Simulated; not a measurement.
# ScPt₃ (Pm-3m) under several functionals

Plane-wave DFT with scalar-relativistic PAW potentials. The same structure was relaxed (cell and atoms, symmetry kept) in separate runs at each level. No spin polarisation.

| level | cutoff (eV) | k mesh | V (Å³/atom) | a (Å) | B0 (GPa) |
| --- | --- | --- | --- | --- | --- |
| LDA | 420 | 10×10×10 | 15.081 | 3.922 | – |
| r2SCAN | 500 | 10×10×10 | 15.728 | 3.977 | 219 |
| PBE | 420 | 10×10×10 | 16.057 | 4.005 | – |

Question: Where does PBEsol (420 eV, k mesh 10×10×10) fall?

Answer: V (Å³/atom) 15.424, a (Å) 3.951, B0 (GPa) 229. Its volume is between those of LDA and r2SCAN. The usual order of volumes, LDA < PBEsol < PBE, holds here (15.081, 15.424, 16.057 Å³/atom). As a rule LDA overbinds; PBEsol, built on the gradient expansion of slowly varying densities, lies between LDA and PBE; PBE's stronger gradient term for exchange weakens bonds. r2SCAN lies 2.0 % under PBE in volume. B0 goes from 229.0 to 219.2 GPa as the volume grows by 2.0 %; on one curve with B' = 5.1 the volume alone, B ∝ V^(−B'), would give 207.3 GPa, and the rest of the difference is the functional's own stiffness.

Spin–orbit coupling is left out, which can shift energies with elements as heavy as these.

Time and hardware: 18 of the runs behind this (inputs of 4 atoms) took 6.1 to 92 s of wall time each (median 16 s), on one thread of various AMD EPYC, Arm Neoverse and Intel Xeon processors. The hosts were shared with other jobs. The program was a development build.
